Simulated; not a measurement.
# Li2GeF6: Coordination and Ge-73 quadrupole coupling

Cell: a structure deposited in the COD, ions relaxed with PBE at fixed cell.

```cif
data_Li2GeF6
_symmetry_space_group_name_H-M 'P321'
_symmetry_Int_Tables_number 150
_cell_length_a 8.4100
_cell_length_b 8.4100
_cell_length_c 4.6200
_cell_angle_alpha 90.000
_cell_angle_beta 90.000
_cell_angle_gamma 120.000
loop_
_atom_site_label
_atom_site_type_symbol
_atom_site_symmetry_multiplicity
_atom_site_Wyckoff_symbol
_atom_site_fract_x
_atom_site_fract_y
_atom_site_fract_z
Li1 Li 3 f 0.7026 0.7026 0.5000
Li4 Li 3 e 0.3673 0.3673 0.0000
Ge7 Ge 1 a 0.0000 0.0000 0.0000
Ge8 Ge 2 d 0.3333 0.6667 0.5112
F10 F 6 g 0.0968 0.8900 0.7783
F16 F 6 g 0.2231 0.7634 0.2883
F22 F 6 g 0.4513 0.5787 0.7351
```

One atom of each set is listed.

Level of theory: DFT, PBE, plane waves and PAW, scalar-relativistic, 420 eV cutoff, Γ-centred 3×3×5 k-points, Fermi–Dirac smearing 0.02 eV.

Q(Ge-73) = -196.0 mb.

Q: Order the Ge environments from the weakest to the strongest quadrupole coupling.
A. Ge7: 6 F at 1.82 Å
B. Ge8: 6 F at 1.83 Å

A: B (3.28 MHz, η = 0.00), A (3.71 MHz, η = 0.00).

An axis of threefold or higher order runs through Ge8 and Ge7, so V_zz lies along it and η is zero. Like point charges on the first shell alone (each adding as 1/d³) would give the same order.

Timing: the run behind this (27 atoms in its input) took 5.2 min (wall time) on one thread of Arm Neoverse V1. The command was `dft run input.yaml --threads 1 --pin off --max-ram 3072MiB --backend cpu --events-out ev --progress --plain --runs-dir out`. The host was shared, so the time is rough. The program was a development build.
